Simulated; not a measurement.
Relaxed structure of SO2 on the (111) surface of GaAs, one molecule per 55.8 Å² (the molecule's atoms stand last):

```yaml
crystal:
  lattice:
    - [8.02671, 0.00000, 0.00000]
    - [-4.01336, 6.95134, 0.00000]
    - [0.00000, 0.00000, 22.09611]
  atoms:
    - { symbol: As, position: [0.50000, 0.00000, 0.36205] }
    - { symbol: As, position: [0.50000, 0.50000, 0.36205] }
    - { symbol: As, position: [0.00000, 0.00000, 0.36205] }
    - { symbol: As, position: [0.00000, 0.50000, 0.36205] }
    - { symbol: Ga, position: [0.16667, 0.83333, 0.39913] }
    - { symbol: Ga, position: [0.16667, 0.33333, 0.39913] }
    - { symbol: Ga, position: [0.66667, 0.83333, 0.39913] }
    - { symbol: Ga, position: [0.66667, 0.33333, 0.39913] }
    - { symbol: As, position: [0.66500, 0.84245, 0.52424] }
    - { symbol: As, position: [0.66500, 0.32255, 0.52424] }
    - { symbol: As, position: [0.17181, 0.83591, 0.51961] }
    - { symbol: As, position: [0.17459, 0.33730, 0.50557] }
    - { symbol: Ga, position: [0.32099, 0.64889, 0.55512] }
    - { symbol: Ga, position: [0.32099, 0.17210, 0.55512] }
    - { symbol: Ga, position: [0.83038, 0.66519, 0.54142] }
    - { symbol: Ga, position: [0.86377, 0.18189, 0.55939] }
    - { symbol: O, position: [0.23188, 0.20547, 0.63737] }
    - { symbol: S, position: [0.10868, 0.30434, 0.65050] }
    - { symbol: O, position: [0.23187, 0.52642, 0.63737] }
```

All numbers below come from DFT PBE+D3(BJ), scalar-relativistic, plane waves, PAW. Plane waves to 420 eV, a k mesh through Γ of 2×2×1 on the computed 19-atom cell and Gaussian smearing (0.05 eV); no spin polarisation. A dipole correction removes the field between periodic images along c.

The slab and the molecular layer are also computed alone at these places. These parts run without spin polarisation, which overstates interaction and deformation alike where bonds are broken.

Q: How does the adsorption energy per molecule split into interaction and deformation?

A: E_ads = -1.847 eV: interaction of the rigid parts -3.051 eV, deformation of the slab +0.486 eV, deformation of the molecule with its lateral interactions +0.719 eV.

Q: How much charge moves across the plane at z = 13.22 Å, midway between slab and molecule?

A: About 0.23 electrons a cell move up to the molecule; half the integral of |Δρ| is 1.30 e.

Q: How does the density difference (whole less rigid parts, positive where electrons gather), summed over the plane, run along c?

A: (z (Å), Δρ (e/Å)): (6.04, 0.019), (6.19, 0.026), (6.33, 0.034), (6.48, 0.045), (6.63, 0.058), (6.78, 0.071), (6.92, 0.083), (7.07, 0.089), (7.22, 0.079), (7.51, -0.025), (7.66, -0.094), (7.81, -0.136), (7.95, -0.146), (8.10, -0.144), (8.25, -0.134), (8.40, -0.110), (8.54, -0.076), (8.69, -0.052), (8.84, -0.059), (8.99, -0.094), (9.13, -0.129), (9.28, -0.141), (9.43, -0.124), (9.57, -0.080), (9.72, -0.022), (9.87, 0.037), (10.16, 0.134), (10.31, 0.162), (10.46, 0.167), (10.61, 0.148), (10.75, 0.113), (10.90, 0.073), (11.05, 0.039), (11.20, 0.021), (11.34, 0.032), (11.49, 0.065), (11.64, 0.084), (11.78, 0.061), (11.93, 0.013), (12.08, -0.013), (12.23, -0.022), (12.37, -0.098), (12.52, -0.265), (12.67, -0.417), (12.96, -0.364), (13.11, -0.184), (13.26, 0.026), (13.40, 0.204), (13.55, 0.293), (13.70, 0.257), (13.85, 0.046), (13.99, -0.219), (14.14, -0.200), (14.29, 0.020), (14.44, 0.073), (14.58, 0.023), (14.73, 0.048), (14.88, 0.114), (15.03, 0.156), (15.17, 0.160), (15.32, 0.140), (15.61, 0.086), (15.76, 0.063), (15.91, 0.045), (16.06, 0.032), (16.20, 0.022), (16.35, 0.015), (16.50, 0.011), (16.65, 0.007), (16.79, 0.005)

Wall-clock times, where recorded: PBE+D3(BJ) cell relaxation (2 atoms), 5.2 s on 4 threads of Intel Xeon 6975P-C (Granite Rapids); PBE+D3(BJ) single point (3 runs, 3 to 19 atoms), 3.4 to 16 s each on 4 threads of Intel Xeon Platinum 8175M (Skylake/Cascade Lake); PBE+D3(BJ) relaxation (4 runs, 16 to 19 atoms), 44 s to 5.9 min each on 4 threads of Intel Xeon Platinum 8175M (Skylake/Cascade Lake). Launch command: `dft run input.yaml --threads 4 --pin off --max-ram 10240MiB --backend cpu --events-out ev --progress --plain --runs-dir out`. This isn't a like-for-like benchmark. The hosts were shared with other jobs. The program was a development build.
